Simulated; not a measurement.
Crystal: LiHg.

```
CELL_PARAMETERS angstrom
3.28700 0.00000 0.00000
0.00000 3.28700 0.00000
0.00000 0.00000 3.28700
ATOMIC_POSITIONS crystal
Hg 0.50000 0.50000 0.50000
Li 0.00000 0.00000 0.00000
```

Base run:

- Program: an electronic-structure code
- Functional: RPBE
- Potentials or basis: all-electron LAPW, scalar-relativistic
- Cutoff: 183 eV (chosen from the basis error)
- Basis error allowed: 0.001 eV/atom
- k mesh: 8 × 8 × 8
- Occupations: gaussian, width 0.1 eV
- Spin: no spin polarisation

Its results: band gap on the k mesh none (metal or under the smearing width); pressure 4.1 GPa.

The run is repeated on the same cell with these changes: functional from RPBE to PBE. What comes out?

Band gap on the k mesh none (metal or under the smearing width); pressure 2.0 GPa.

PBE binds more tightly than RPBE, so the same cell stands under less pressure.

Wall times with 2 atoms in the input: PBE single point, 5 s; RPBE single point, 5.1 s. They ran on one thread of Arm Neoverse V2. Each time covers all that its run computed. The hosts were shared, so the times are rough. The program was a development build.
